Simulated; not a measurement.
The system is CaS (Oldhamite).

```
CELL_PARAMETERS angstrom
0.00000 2.84300 2.84300
2.84300 0.00000 2.84300
2.84300 2.84300 0.00000
ATOMIC_POSITIONS crystal
Ca 0.00000 0.00000 0.00000
S 0.50000 0.50000 0.50000
```

Base run:

* Program: an electronic-structure code
* Functional: PBEsol
* Potentials or basis: all-electron PAW datasets made for the crystal
* Cutoff: 240 eV (chosen from the basis error)
* k mesh: 6 × 6 × 6
* Occupations: fermi-dirac, width 0.05 eV
* Spin: no spin polarisation

Its results: band gap on the k mesh 2.23 eV, indirect (least direct gap 3.05 eV); pressure -1.6 GPa.

Task: After a change of settings the same cell gave: band gap on the k mesh 3.40 eV, indirect (least direct gap 4.31 eV); pressure 0.4 GPa. Which change was it?
A. potentials or basis from all-electron PAW datasets made for the crystal to all-electron LAPW, scalar-relativistic; cutoff from 240 eV (chosen from the basis error) to 167 eV (chosen from the basis error); k mesh from 6 × 6 × 6 to 8 × 8 × 8
B. functional from PBEsol to HSE06; cutoff from 240 eV (chosen from the basis error) to 270 eV (chosen from the basis error)
C. functional from PBEsol to PBE0; cutoff from 240 eV (chosen from the basis error) to 270 eV (chosen from the basis error)

Result: B.

HSE06 gives the wider gap, since exact exchange removes part of the self-interaction.

The runs don't all hold the same shells in valence.

Wall-clock times with 2 atoms in the input: PBEsol single point (2 runs), 3.3 to 3.7 s each on 1 to 2 threads; PBE0 single point, 67 s on one thread; HSE06 single point, 69 s on one thread. They ran on AMD EPYC 7R43 (Zen 3) or Arm Neoverse V2. The times give a sense of scale, and aren't a controlled comparison. The hosts were shared with other jobs. The program was a development build.
